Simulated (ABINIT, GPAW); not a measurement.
Given: the input of a run of GPAW 26.7.0 (ASE script) on ZrS. Atoms were shifted at random by some hundredths of an Å from the given cell, which wasn't relaxed again for these runs. 

run.py

```python
from ase import Atoms
from ase.dft.bandgap import bandgap
from ase.io import write
from ase.units import GPa
from gpaw import GPAW, PW, setup_paths

setup_paths.insert(0, '.')

atoms = Atoms(['Zr', 'S'],
              cell=[[0.0, 2.625, 2.625],
                    [2.625, 0.0, 2.625],
                    [2.625, 2.625, 0.0]],
              scaled_positions=[[0.005833, 0.014838, -0.014813],
                                [0.502199, 0.492595, 0.49429]],
              pbc=True)

calc = GPAW(mode=PW(600),
            xc='PBEsol',
            kpts={'size': (9, 9, 9), 'gamma': True},
            occupations={'name': 'fermi-dirac', 'width': 0.05},
            nbands=19,
            convergence={'density': 1e-05, 'energy': 1e-05},
            maxiter=150,
            txt='gpaw.txt')
atoms.calc = calc
energy = atoms.get_potential_energy()
forces = atoms.get_forces()
stress = atoms.get_stress()
calc.write('gs.gpw')
write('result.traj', atoms)
print(f'Energy: {energy:.6f} eV')
print('Forces (eV/A):')
print(forces.round(4))
print('Stress (GPa):', (stress / GPa).round(3))
print('Fermi level:', round(calc.get_fermi_level(), 4), 'eV')
print(f'Gap: {bandgap(calc)[0]:.4f} eV, direct: {bandgap(calc, direct=True)[0]:.4f} eV')
```

Potentials or basis: PAW data sets generated in the run's folder for this functional, pw.

Launch:

```sh
$ gpaw-setup -f PBEsol S Zr
$ OMP_NUM_THREADS=1 python run.py
```

Problem. Set up the same calculation for ABINIT 10.8.3 (patched build). Potentials or basis there: PseudoDojo NC SR PBEsol v0.4.1 standard, cutoff 898 eV.

Solution. As run (cutoffs and basis follow the program's own potentials, and thresholds, step limits or extra output files can differ):

File run.abi:

```
pp_dirpath "./"
pseudos "Zr.upf, S.upf"

acell 3*1.0 Angstrom
rprim
     0.0000000000     2.6250000000     2.6250000000
     2.6250000000     0.0000000000     2.6250000000
     2.6250000000     2.6250000000     0.0000000000
ntypat 2
znucl 40 16
natom 2
typat 1 2
xcart
     0.0000656250    -0.0235725000     0.0542613750
     2.5905731250     2.6157836250     2.6113342500 Angstrom
chkprim 0
chksymtnons 0
tolsym 1.0e-6

ecut 33.0

kptopt 1
ngkpt 9 9 9
nshiftk 1
shiftk 0.0 0.0 0.0

ixc -116133

nband 13
occopt 3
tsmear 0.00183747

nstep 100
tolvrs 1.0e-10

iomode 3
prtwf 0
prteig 0
prtebands 0
enunit 1
prtden 1
prtvha 1
prtvclmb 1
prtpot 1
prtelf 1
```

Potentials or basis: PseudoDojo NC SR PBEsol v0.4.1 standard.

Launch:

```bash
$ abinit run.abi > log 2>&1
```

Both were run:

|  | GPAW | ABINIT |
| --- | --- | --- |
| Pressure | -6.7 GPa | -6.0 GPa |
| Largest force | 0.348 eV/Å | 0.349 eV/Å |
| Energy over the undisturbed cell | 6.5 meV/atom | 6.5 meV/atom |

Pressure is positive in compression.

Wall time with 2 atoms in the input: PBEsol single point in GPAW, 67 s on one thread of AMD EPYC 9R45 (Zen 5). The hosts were shared with other jobs, which can slow a run.
